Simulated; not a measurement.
Runs of the program on GaGeTe. The structure is trigonal, space group R-3m (No. 166). Conventional cell: a = 4.072 Å, b = 4.072 Å, c = 36.015 Å, α = 90.00°, β = 90.00°, γ = 120.00°. Te (site symmetry 3m) is surrounded by 3 Ga at 2.67 Å. Ge (site symmetry 3m) has 1 Ga at 2.44 Å and 3 Ge at 2.48 Å as nearest neighbours. Ga (site symmetry 3m) has 1 Ge at 2.44 Å and 3 Te at 2.67 Å as nearest neighbours. The cell is a database's computed one.

| level | gap on the mesh (eV) | pressure (GPa) | relaxed volume (Å³/atom) | largest force (eV/Å) |
| --- | --- | --- | --- | --- |
| revPBE+D3(BJ) | 0.12 | 0.0 | (a) | - |
| RPBE+D3(BJ) | - | 0.0 | 22.98 | - |
| revPBE+D4 | 0.14 | 0.0 | (c) | - |
| BLYP+D3(BJ) | 0.22 | 0.0 | 27.66 | 0.01 |
| RPBE+D4 | 0.15 | 0.0 | (b) | - |
| BLYP+D4 | 0.22 | 0.0 | 27.76 | 0.01 |

Alike in all rows: task relaxation of cell and atoms; potentials or basis built-in PAW; no spin polarisation; cell relaxed; k mesh 8 × 8 × 8; cutoff (eV) 420; smearing fermi-dirac 0.05 eV.

**Question.** Estimate the missing entries.

**Answer.** (a) 27.05; (b) 26.61; (c) 26.97.

Caveats: the plane-wave basis is chosen anew once the cell has moved, so the energies of steps on either side of that aren't comparable; the PAW data sets come from PBE, with cores solved anew for the run's functional, which leaves a small shift of forces and pressure; spin-orbit coupling is left out, which moves the levels of the heavy elements (some runs); the volume moved by over 15 % (some runs).

A k mesh can miss the band edges, and the runs leave out spin-orbit coupling on Ga, Ge, Te.

Runs at the PBE level aren't shown here.

Wall times with 6 atoms in the input: BLYP+D4 cell relaxation, 64 s; BLYP+D3(BJ) cell relaxation, 65 s; revPBE+D4 cell relaxation, 72 s; RPBE+D4 cell relaxation, 83 s; revPBE+D3(BJ) cell relaxation, 90 s; RPBE+D3(BJ) cell relaxation, 1.7 min. They ran on 2 threads of Intel Xeon 6975P-C (Granite Rapids). The times give a sense of scale, and aren't a controlled comparison. The hosts were shared, so the times are rough. The program was a development build.
